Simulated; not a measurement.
NaMgF3:

```
CELL_PARAMETERS angstrom
3.95084 0.00000 0.00000
0.00000 3.95084 0.00000
0.00000 0.00000 3.95084
ATOMIC_POSITIONS crystal
Mg 0.50000 0.50000 0.50000
Na 0.00000 0.00000 0.00000
F 0.00000 0.50000 0.50000
F 0.50000 0.00000 0.50000
F 0.50000 0.50000 0.00000
```

The cell comes from a database or a generator and needn't be the stable form of this composition.

Base run:

```yaml
Program: an electronic-structure code
Functional: LDA
Potentials_or_basis: all-electron LAPW, scalar-relativistic
Cutoff: 340 eV (chosen from the basis error)
Basis_error_allowed: 0.002 eV/atom
k_mesh: 7 × 7 × 7
Occupations: fermi-dirac, width 0.05 eV
Spin: no spin polarisation
```

Its results: band gap on the k mesh 5.66 eV, indirect (least direct gap 6.07 eV); pressure -6.4 GPa.

Problem. The run is repeated on the same cell with these changes: functional from LDA to r2SCAN. What comes out?

Solution. Band gap on the k mesh 6.86 eV, indirect (least direct gap 7.26 eV); pressure -3.6 GPa.

r2SCAN gives the wider gap, since meta-GGAs in the generalised Kohn-Sham scheme recover part of the derivative discontinuity.

A k mesh can miss the band edges.

Wall time of the runs with 5 atoms in the input: LDA band structure, 12 s; r2SCAN band structure, 15 s. They ran on 4 threads of Intel Xeon at 2.5 GHz (Skylake/Cascade Lake). This isn't a like-for-like benchmark. The hosts were shared with other jobs. The program was a development build.
